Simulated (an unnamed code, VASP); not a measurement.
CaTl: VASP beside the unnamed code

```xyz
2
Lattice="3.8545 0.0000 0.0000 0.0000 3.8545 0.0000 0.0000 0.0000 3.8545" Properties=species:S:1:pos:R:3 pbc="T T T"
Ca    0.0000    0.0000    0.0000
Tl    1.9272    1.9272    1.9272
```

Alike in both runs: functional r2SCAN; k mesh 12 × 12 × 12; occupations gaussian, width 0.1 eV; no spin polarisation.

The unnamed code relaxed the structure, and its values are those at the end. VASP's run is a single point on that final structure, the one shown.

|  | VASP | unnamed code |
| --- | --- | --- |
| version | VASP 6.6.1 | unnamed code |
| potentials or method | VASP PAW PBE potentials, release 64 (Ca_sv, Tl_d) | scalar-relativistic, plane waves, PAW |
| plane-wave cutoff (eV) | 520 | 500 |
| valence electrons in the cell | 23 | 23 |

The unnamed code gave:

| Property | Result |
| --- | --- |
| gap on the k mesh at the Fermi level (eV) | none |
| pressure (GPa) | 0.0 |

Question: Which values does VASP return?

Answer: gap on the k mesh at the Fermi level (eV): none; pressure (GPa): 0.1.

A gap of «none» marks a metal or a gap that the smearing closes. With one functional, cell and mesh, what is left measures potentials, basis and numerics.

Caveats: the PAW data sets were made with another functional, which shifts forces and pressure a little (VASP). Spin-orbit coupling is left out, which matters for the levels of Tl.
